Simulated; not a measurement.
Runs of the program on TaP. It takes space group I4_1md (No. 109, tetragonal). Conventional cell: a = 3.325 Å, b = 3.325 Å, c = 11.401 Å, α = 90.00°, β = 90.00°, γ = 90.00°. Around Ta (site symmetry 2mm) lie 6 P at 2.53 to 2.54 Å. P (site symmetry 2mm) has 6 Ta at 2.53 to 2.54 Å as nearest neighbours. The cell is a database's computed one.

| task | level | cell | k mesh | cutoff (eV) | points for each segment of the path | mesh quality | pressure (GPa) | relaxed volume (Å³/atom) | largest force (eV/Å) |
| --- | --- | --- | --- | --- | --- | --- | --- | --- | --- |
| relaxation of cell and atoms | PBEsol+D3(BJ) | relaxed | 11 × 11 × 11 | 420 | - | not flagged | 0.0 | 15.00 | - |
| band structure | r2SCAN0 | as given | 6 × 6 × 6 | 500 | 4 | coarse | -3.5 | - | (a) |
| relaxation of cell and atoms | PBEsol+D4 | relaxed | 11 × 11 × 11 | 420 | - | not flagged | 0.0 | 15.27 | - |
| relaxation of cell and atoms | RPBE+D4 | relaxed | 11 × 11 × 11 | 420 | - | not flagged | 0.0 | 15.49 | 0.01 |
| relaxation of cell and atoms | RPBE+D3(BJ) | relaxed | 11 × 11 × 11 | 420 | - | not flagged | 0.0 | (b) | - |

Alike in all rows: potentials or basis built-in PAW; no spin polarisation; smearing fermi-dirac 0.05 eV.

**Question.** Estimate the missing entries.

**Answer.** (a) 0.02; (b) 13.51.

Caveats: some runs use coarse meshes; the PAW data sets come from PBE, with cores solved anew for the run's functional, which leaves a small shift of forces and pressure; the plane-wave basis is chosen anew once the cell has moved, so the energies of steps on either side of that aren't comparable (some runs); the thresholds are loose for stress (some runs).

Runs at the PBE level aren't shown here.

Wall times with 4 atoms in the input: RPBE+D4 cell relaxation, 24 s; PBEsol+D4 cell relaxation, 25 s; PBEsol+D3(BJ) cell relaxation, 29 s; RPBE+D3(BJ) cell relaxation, 33 s; r2SCAN0 band structure, 15 min. They ran on 2 threads of Intel Xeon Platinum 8375C (Ice Lake) or Intel Xeon Platinum 8488C (Sapphire Rapids). This isn't a like-for-like benchmark. The hosts were shared, so the times are rough. The program was a development build.
